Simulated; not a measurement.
Working through a check of forces and pressure against finite differences of ScCo (distorted cell)

Program: the DFT code, driven from Python.

Notebook, run cell by cell (the value of a cell's last expression is shown):

```python
from dataclasses import dataclass
import warnings

import dft as az
import numpy as np


@dataclass(frozen=True)
class Options:
    xc: str = 'pbesol'
    filling: str = 'fermi_dirac'
    smearing_width: float = 0.1
    cutoff: int = 540
    mesh: tuple[int, ...] = (6, 6, 6)
    scf_tol: float = 1e-09
```

```python
opts = Options()

vectors0 = np.array([
    [3.16417, 0.02644, -0.03804],
    [0.02644, 3.22879, 0.02423],
    [-0.03804, 0.02423, 3.067],
])
sites = [
    ('Sc', (0.49866, 0.49727, 0.50859), 0.0),
    ('Co', (0.00429, 0.98904, 0.00377), 1.8),
]
```

```python
def make_crystal(cell):
    crystal = az.Crystal(lattice=az.Lattice.of(cell))
    for symbol, position, moment in sites:
        crystal = crystal.atom(symbol, position, moment=moment or None)
    return crystal

warnings.simplefilter('ignore', az.DeckWarning)
```

```python
def solve(crystal):
    return (
        crystal.calculation()
        .functional(opts.xc)
        .occupations(opts.filling, width=opts.smearing_width)
        .spin('collinear')
        .basis(opts.cutoff, xc_grid=2)
        .kpoints(*opts.mesh)
        .scf(tolerance=opts.scf_tol)
        .forces()
        .stress()
        .run(threads=1)
    ).report
```

```python
centre = solve(make_crystal(vectors0))
start = make_crystal(vectors0)
# central difference: F = -(E(+h) - E(-h)) / 2h
print(f'force on atom 1 along x: analytic {centre["forces_ev_ang"][1][0]:.4f} eV/A')
for h in (0.004, 0.016):
    shift = np.eye(3)[0] * h @ np.linalg.inv(vectors0)
    plus, minus = (solve(start.move(1, to=np.array(sites[1][1]) + sign * shift))['lagrangian_ev'] for sign in (1, -1))
    print(f'  step {h} A: numerical {-(plus - minus) / (2 * h):.4f} eV/A')
# P = -dF/dV; the difference feels the change of the plane-wave count with the cell
volume = abs(np.linalg.det(vectors0))
larger, smaller = (solve(make_crystal(vectors0 * (1 + sign * 0.005) ** (1 / 3)))['lagrangian_ev'] for sign in (1, -1))
numerical = -(larger - smaller) / (0.01 * volume) * 160.21766
print(f'pressure: analytic {np.trace(centre["stress_gpa"]) / 3:.3f}, numerical {numerical:.3f} GPa')
```

    force on atom 1 along x: analytic -0.0649 eV/A
      step 0.004 A: numerical -0.0649 eV/A
      step 0.016 A: numerical -0.0649 eV/A
    pressure: analytic -7.707, numerical -7.705 GPa

Caveats:
- The magnetic order follows from the starting moments and needn't be the lowest.
- The mesh is modest for a metal, so energies can be off by several to tens of meV an atom and pressures by half a GPa or more; differences at equal mesh fare better.
- The program warned that this SCF threshold is loose for forces or stresses.
- Pressure is positive in compression.
- The cell is a database structure, distorted on purpose.
- The central difference errs as the square of the step, so the shorter step is the fairer test; what remains comes from the finite grid and the SCF threshold.
- The script silences the warnings on its input, which a real study should read.
- Run time: 3.3 min on 1 thread of Arm Neoverse V2 (shared host), peak memory 0.58 GiB.
